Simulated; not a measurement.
**TiPt: convergence with k mesh**

Input of the first run (k mesh 3 × 3 × 3); the others differ in this setting and in those tied to it:

input.yaml

```yaml
crystal:
  lattice:
    - [3.192, 0.0, 0.0]
    - [0.0, 3.192, 0.0]
    - [0.0, 0.0, 3.192]
  atoms:
    - { symbol: Pt, position: [0.0, 0.0, 0.0] }
    - { symbol: Ti, position: [0.5, 0.5, 0.5] }
hamiltonian:
  xc: r2scan
  pseudopotentials: { kind: paw }
kpoints:
  mp_grid: { grid: [3, 3, 3] }
scf:
  occupations: { method: fermi_dirac, width: 0.1 }
output:
  forces: true
  stress: true
  eigenvalues: true
```

Potentials or basis: built-in PAW.

Run with:

```sh
$ dft run input.yaml --threads 2 --pin off --max-ram 5632MiB --backend cpu --events-out ev --progress --plain --runs-dir out
```

Hardware: 2 threads of AMD EPYC (Zen 3), on a shared host.

Q: The values tried are 3 × 3 × 3, 4 × 4 × 4, 5 × 5 × 5, 6 × 6 × 6, 8 × 8 × 8, 9 × 9 × 9, 11 × 11 × 11, 14 × 14 × 14, loosest first. From which on does the pressure stay within 0.1 GPa of the tightest run that finished?

A: From 8 × 8 × 8 on.

```
      k mesh  energy less the tightest run, at zero smearing (meV/atom)  pressure (GPa)  SCF cycles  CPU time (s)  peak memory (GiB)
   3 × 3 × 3                                                      24.93           -7.27           7           2.5               0.36
   4 × 4 × 4                                                     -40.44           -5.18           8           2.8               0.37
   5 × 5 × 5                                                      50.18           -4.01           9           3.6               0.37
   6 × 6 × 6                                                      -4.38           -5.74           7           3.6               0.38
   8 × 8 × 8                                                       4.27           -5.22           9           5.7                0.4
   9 × 9 × 9                                                      -1.02           -5.31           8           4.9                0.4
11 × 11 × 11                                                       2.26           -5.29           8           7.9               0.42
14 × 14 × 14                                                       0.00           -5.28           8            15               0.46
```

Not settled before the last step: the energy (to 1 meV/atom). Meshes of other sizes hit other points, so gaps and Fermi surfaces needn't settle smoothly. The tightest run that finished is the yardstick and may itself not be fully converged.

Caveat, for the tightest run too: the PAW data sets come from PBE, with cores solved anew for the run's functional, which leaves a small shift of forces and pressure. Spin-orbit coupling is left out, which matters for the levels of Pt.
